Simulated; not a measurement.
SbAs: the effect of strain

SbAs:

```
Sb As
1.0
     2.05304    1.18532    3.71659
    -2.05304    1.18532    3.71659
     0.00000   -2.37065    3.71659
Sb As
1 1
Direct
  0.77090 0.77090 0.77090
  0.22910 0.22910 0.22910
```

The cell is a database's computed one.

The cell isn't the ideal one: strained by +1 %.

Alike in all runs:

```yaml
Program: an electronic-structure code
Task: relaxation of the atoms
Functional: PBE
Potentials_or_basis: built-in PAW
Cutoff: "420 eV (not typed: the program's choice for these potentials)"
k_mesh: 8 × 8 × 8
Occupations: fermi-dirac, width 0.05 eV
Spin: no spin polarisation
```

Each run relaxes the cell or the atoms first.

```tsv
strain	pressure (GPa)
0.01	-0.4
0.02	?
0.04	-3.0
```

Q: What does the run with strain 0.02 give?

A: Pressure -1.3 GPa.

Caveats: the thresholds are loose for stress.

Run times: 3 timed runs behind this (PBE relaxation; inputs of 2 atoms) took 12 to 18 s of wall time each, on 2 threads of Arm Neoverse V1. The hosts were shared with other jobs. The program was a development build.
